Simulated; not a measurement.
Runs of the program on NbC (Niobocarbide). Symmetry: Fm-3m, No. 225, cubic system. Conventional cell: a = 4.469 Å, b = 4.469 Å, c = 4.469 Å, α = 90.00°, β = 90.00°, γ = 90.00°. Around Nb (site symmetry m-3m) lie 6 C at 2.23 Å. C (site symmetry m-3m) has 6 Nb at 2.23 Å as nearest neighbours.

| task | level | potentials or basis | spin | cell | k mesh | cutoff (eV) | smearing | basis error allowed | mesh quality | gap on the mesh (eV) | pressure (GPa) | V0 of scaled cells (Å³/atom) | relaxed volume (Å³/atom) | B0 (GPa) |
| --- | --- | --- | --- | --- | --- | --- | --- | --- | --- | --- | --- | --- | --- | --- |
| single point | PBE | all-electron LAPW, scalar-relativistic | off | as given | 4 × 4 × 4 | 266 | fermi-dirac 0.03 eV | 0.002 eV/atom | coarse | none | 4.9 | - | - | - |
| single point | PBE | all-electron LAPW, scalar-relativistic | off | as given | 10 × 10 × 10 | 288 | gaussian 0.026 eV | 0.001 eV/atom | not flagged | none | 3.1 | - | - | - |
| equation of state | r2SCAN | all-electron LAPW, scalar-relativistic | off | as given | 10 × 10 × 10 | - | fermi-dirac 0.05 eV | 0.001 eV/atom | not flagged | - | - | (c) | - | 312 |
| relaxation of cell and atoms | revPBE+D4 | all-electron LAPW, scalar-relativistic | off | relaxed | 10 × 10 × 10 | - | fermi-dirac 0.05 eV | 0.001 eV/atom | not flagged | - | 0.0 | - | 11.01 | - |
| band structure | LDA | all-electron LAPW, relativistic spinors | SOC, no magnetisation | as given | 7 × 7 × 7 | 291 | fermi-dirac 0.05 eV | 0.001 eV/atom | coarse | - | -8.9 | - | - | - |
| relaxation of cell and atoms | BLYP+D3(BJ) | all-electron LAPW, scalar-relativistic | off | relaxed | 10 × 10 × 10 | - | fermi-dirac 0.05 eV | 0.001 eV/atom | not flagged | - | 0.0 | - | (b) | - |
| band structure | revPBE | all-electron LAPW, scalar-relativistic | off | as given | 10 × 10 × 10 | 288 | fermi-dirac 0.05 eV | 0.001 eV/atom | not flagged | - | (a) | - | - | - |
| equation of state | PBE | all-electron LAPW, scalar-relativistic | off | as given | 10 × 10 × 10 | - | fermi-dirac 0.05 eV | 0.0005 eV/atom | not flagged | - | - | 11.27 | - | 301 |

**Question.** Estimate the missing entries.

**Answer.** (a) 5.9; (b) 11.05; (c) 11.25.

Caveats: some runs use coarse meshes; the k mesh is thin for a metal, which can move the energy by tens of meV per atom (some runs).

A k mesh can miss the band edges, and rows without SOC leave out spin-orbit coupling on Nb.

A gap of «none» marks a metal or a gap under the smearing width.

Wall times with 2 atoms in the input: PBE single point (2 runs), 2.8 to 10 s each; revPBE band structure, 13 s; BLYP+D3(BJ) cell relaxation, 22 s; revPBE+D4 cell relaxation, 27 s; LDA band structure with spin-orbit coupling, 48 s; r2SCAN equation of state, 59 s; PBE equation of state, 64 s. They ran on one thread of various Arm Neoverse and Intel Xeon processors. The times give a sense of scale, and aren't a controlled comparison. The hosts were shared, and the program was a development build.
